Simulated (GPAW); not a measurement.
Runs of GPAW 26.7.0 on Rh. Symmetry: Fm-3m, No. 225, cubic system. Conventional cell: a = 3.796 Å, b = 3.796 Å, c = 3.796 Å, α = 90.00°, β = 90.00°, γ = 90.00°. Rh (site symmetry m-3m) is surrounded by 12 Rh at 2.68 Å. 

| task | level | potentials or basis | spin | cell | k mesh | smearing | band path | band points | optimizer | fmax | max steps | gap on the mesh (eV) | pressure (GPa) | relaxed volume (Å³/atom) |
| --- | --- | --- | --- | --- | --- | --- | --- | --- | --- | --- | --- | --- | --- | --- |
| band structure | revPBE | the program's PAW data sets (release 1.2.1) made for this functional, pw | off | as given | 12 × 12 × 12 | fermi-dirac 0.05 eV | GXWKGLUWLK,UX | 60 | - | - | - | - | 13.1 | - |
| band structure | LDA | the program's PAW data sets (release 1.2.1) made for this functional, pw | off | as given | 12 × 12 × 12 | fermi-dirac 0.05 eV | GXWKGLUWLK,UX | 100 | - | - | - | - | (b) | - |
| single point | PBE | GPAW PAW data sets (gpaw-data 1.2.1), pw | off | as given | 12 × 12 × 12 | gaussian 0.028 eV | - | - | - | - | - | none | 9.2 | - |
| relaxation of cell and atoms | revPBE | the program's PAW data sets (release 1.2.1) made for this functional, pw | off | relaxed | 12 × 12 × 12 | fermi-dirac 0.05 eV | - | - | LBFGS | 0.02 eV/Å | 40 | none | 0.1 | (a) |
| single point | PBE | GPAW PAW data sets (gpaw-data 1.2.1), pw | off | as given | 12 × 12 × 12 | gaussian 0.027 eV | - | - | - | - | - | none | 9.2 | - |
| single point | PBE | GPAW PAW data sets (gpaw-data 1.2.1), pw | off | as given | 12 × 12 × 12 | gaussian 0.1 eV | - | - | - | - | - | none | 9.2 | - |
| single point | PBE | GPAW PAW data sets (gpaw-data 1.2.1), pw | off | as given | 12 × 12 × 12 | gaussian 0.012 eV | - | - | - | - | - | none | 9.2 | - |
| single point | PBE | GPAW PAW data sets (gpaw-data 1.2.1), pw | off | as given | 12 × 12 × 12 | gaussian 0.011 eV | - | - | - | - | - | none | 9.2 | - |
| band structure | PBEsol | PAW data sets generated in the run's folder for this functional, pw | off | as given | 12 × 12 × 12 | fermi-dirac 0.05 eV | GXWKGLUWLK,UX | 60 | - | - | - | - | -1.4 | - |
| relaxation of cell and atoms | revPBE+D4 | the program's PAW data sets (release 1.2.1) made for this functional, pw | off | relaxed to -1 GPa | 12 × 12 × 12 | fermi-dirac 0.05 eV | - | - | BFGS | 0.02 eV/Å | 60 | none | -0.9 | - |
| relaxation of cell and atoms | PBEsol | PAW data sets generated in the run's folder for this functional, pw | off | relaxed | 12 × 12 × 12 | fermi-dirac 0.05 eV | - | - | LBFGS | 0.02 eV/Å | 60 | none | 0.1 | 13.60 |
| band structure | PBE | GPAW PAW data sets (gpaw-data 1.2.1), pw | SOC, no magnetisation | as given | 9 × 9 × 9 | fermi-dirac 0.05 eV | GXWKGLUWLK,UX | 80 | - | - | - | - | 9.5 | - |

Alike in all rows: cutoff (eV) 600.

**Question.** Fill in the values left out.

**Answer.** (a) 14.34; (b) -8.4.

Caveats: the real-space grid changes only in steps as the cell moves (some runs); pairwise dispersion overbinds metals, which lowers pressure and volume (some runs); spin-orbit coupling was added after a scalar SCF, so levels and gaps hold it while energy, forces, pressure and moments don't (some runs); this program's spin-orbit splittings come out too wide for heavy elements (some runs).

A k mesh can miss the band edges, and rows without SOC leave out spin-orbit coupling on Rh.

A gap of «none» marks a metal or a gap under the smearing width.

Cost: 12 timed runs behind this took 7.5 to 17 s of wall time each (median 11 s), on one thread of Arm Neoverse V2. Among them: PBE single point (5 runs), 7.5 to 8.2 s each; PBE band structure, 10 s; LDA band structure, 13 s; PBEsol band structure, 13 s; PBEsol cell relaxation, 16 s; revPBE+D4 cell relaxation, 17 s. Each time covers all that its run computed. The hosts were shared, so the times are rough.
